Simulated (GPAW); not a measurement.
Se:

```xyz
3
Lattice="4.3662 0.0000 0.0000 -2.1831 3.7812 0.0000 0.0000 0.0000 4.9536" Properties=species:S:1:pos:R:3 pbc="T T T"
Se    1.6910    2.9289    0.0000
Se   -0.4921    0.8523    3.3024
Se    0.9841    0.0000    1.6512
```

```yaml
Program: GPAW 26.7.0
Task: relaxation of cell and atoms
Functional: RPBE
Dispersion: D3
Potentials_or_basis: the program's PAW data sets (release 1.2.1) made for this functional
Cutoff: 600 eV
Basis: pw
k_mesh: 5 × 5 × 4
Occupations: fermi-dirac, width 0.05 eV
Spin: no spin polarisation
```

At the start: pressure 2.4 GPa; volume 27.26 Å³/atom.

Question: Where does the relaxation end?

Answer: Over 8 steps the energy falls by 9.5 meV/atom and the volume is 28.25 Å³/atom (+3.6 %); space group P3_121 (No. 152, to 0.05 Å).

Step by step:
| step | energy change (eV) | largest force (eV/Å) | pressure (GPa) | volume (Å³) |
| --- | --- | --- | --- | --- |
| 1 | 0.0000 | 0.3764 | 2.39 | 81.78 |
| 2 | -0.0119 | 0.2235 | 1.68 | 82.26 |
| 3 | -0.0228 | 0.0585 | 0.33 | 83.31 |
| 4 | -0.0234 | 0.0804 | 0.19 | 83.49 |
| 5 | -0.0256 | 0.1121 | -0.15 | 84.11 |
| 6 | -0.0275 | 0.0901 | -0.26 | 84.60 |
| 7 | -0.0283 | 0.0319 | -0.15 | 84.81 |
| 8 | -0.0284 | 0.0033 | -0.04 | 84.74 |

Final structure:
```
Se
1.0
     4.38678    0.00000    0.00001
    -2.19338    3.79906   -0.00001
     0.00001   -0.00001    5.08483
Se
3
Direct
  0.77471 0.77471 0.00000
  0.00000 0.22529 0.66667
  0.22529 0.00000 0.33333
```

Caveat: the real-space grid changes only in steps as the cell moves.

Run time: the RPBE+D3 cell relaxation behind this (3 atoms in its input) needed 2.8 min of wall time on one thread of Arm Neoverse V1. The host was shared with other jobs.
